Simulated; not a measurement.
Relaxed bulk InGaAs$_{2}$:

```cif
data_structure
_symmetry_space_group_name_H-M 'P-4m2'
_symmetry_Int_Tables_number 115
_cell_length_a 4.2091
_cell_length_b 4.2091
_cell_length_c 5.9997
_cell_angle_alpha 90.000
_cell_angle_beta 90.000
_cell_angle_gamma 90.000
_cell_volume 106.29
loop_
_atom_site_label
_atom_site_type_symbol
_atom_site_symmetry_multiplicity
_atom_site_Wyckoff_symbol
_atom_site_fract_x
_atom_site_fract_y
_atom_site_fract_z
_atom_site_occupancy
In1 In 1 d 0.00000 0.00000 0.50000 1
Ga1 Ga 1 b 0.50000 0.50000 0.00000 1
As1 As 2 g 0.50000 0.00000 0.76927 1
```

Miller indices refer to the conventional cell of P-4m2 (No. 115), a = 4.209 Å, b = 4.209 Å, c = 6.000 Å, α = 90.00°, β = 90.00°, γ = 90.00°.

Consider the (110) slab of 7 planes, 8.9 Å thick with 15 Å of vacuum as cut; outer planes InGa (top) and InGa (bottom), all atoms relaxed.

Theory: DFT PBE, scalar-relativistic, plane waves, PAW. Cutoff 420 eV; k points 6×6×1 on the computed 14-atom cell (Γ-centred); Gaussian smearing, width 0.10 eV; no spin polarisation. The cell repeats along c with a dipole correction in the vacuum.

The slab isn't stoichiometric (In2Ga2As3), so its surface energy depends on the chemical potentials and isn't given.

Q: Predict the work function.

A: 4.05 eV.

Q: The top two planes lie 1.488 Å apart in the bulk. How does relaxation change this?

A: The spacing becomes 1.595 Å (+7.2 %), and the top plane rumples by 0.703 Å.

Run times: 7 of the runs behind this needed 16 s to 34 min of wall time each (median 31 s), on one thread of Intel Xeon 6975P-C (Granite Rapids) or Intel Xeon Platinum 8259CL (Skylake/Cascade Lake), where recorded. For example: PBE cell relaxation (4 atoms), 80 s; PBE relaxation (14 atoms), 34 min. The times give a sense of scale, and aren't a controlled comparison. Some hosts were shared, and the program was a development build.
